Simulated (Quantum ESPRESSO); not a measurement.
**SrMg3 under changes of volume**

One of the cells (29.876 Å³/atom); the others are scaled copies at fixed shape and fractional positions:

```
CELL_PARAMETERS angstrom
3.48191 0.00000 0.00000
0.00000 5.44484 0.00000
0.00000 0.00000 6.30342
ATOMIC_POSITIONS crystal
Sr 0.50000 0.00000 0.16174
Mg 0.50000 0.50000 0.80855
Mg 0.00000 0.50000 0.37338
Mg 0.00000 0.00000 0.65633
```

The cell comes from a database or a generator and needn't be the stable form of this composition.

- Program: Quantum ESPRESSO 7.5
- Functional: PBE
- Potentials or basis: SSSP 1.3 efficiency PBE
- Cutoff: 748 eV
- Density cutoff: 5987 eV
- k mesh: 8 × 5 × 4
- Occupations: fermi-dirac, width 0.05 eV
- Spin: no spin polarisation

```tsv
volume (Å³/atom)	energy over the lowest point (meV/atom)	pressure (GPa)
28.083	?	?
28.681	4.12	1.1
29.278	1.07	0.5
29.876	0.00	0.0
30.473	0.72	-0.4
31.071	3.07	-0.8
31.668	6.89	-1.2
```

What does the run at 28.083 Å³/atom give?

Energy over the lowest point 9.35 meV/atom; pressure 1.7 GPa.

Worked out: A Birch-Murnaghan fit of order 3 (a polynomial in V^(-2/3)) to the other rows has its minimum at 29.92 Å³/atom with B0 = V·E''(V) = 24 GPa and B' = 3.9 at fixed shape and positions, which overstates the stiffness. It gives 9.36 meV/atom at 28.083 Å³/atom, against the run's 9.35, and -dE/dV = 1.7 GPa, against 1.7.

Energies are extrapolated to zero smearing.

Run times: 7 timed runs behind this (PBE single point; inputs of 4 atoms) took 64 to 70 s of wall time each (median 64 s), on one thread of Arm Neoverse V2. Launch command: `OMP_NUM_THREADS=1 pw.x -in pw.in > pw.out`. The hosts were shared, so the times are rough.
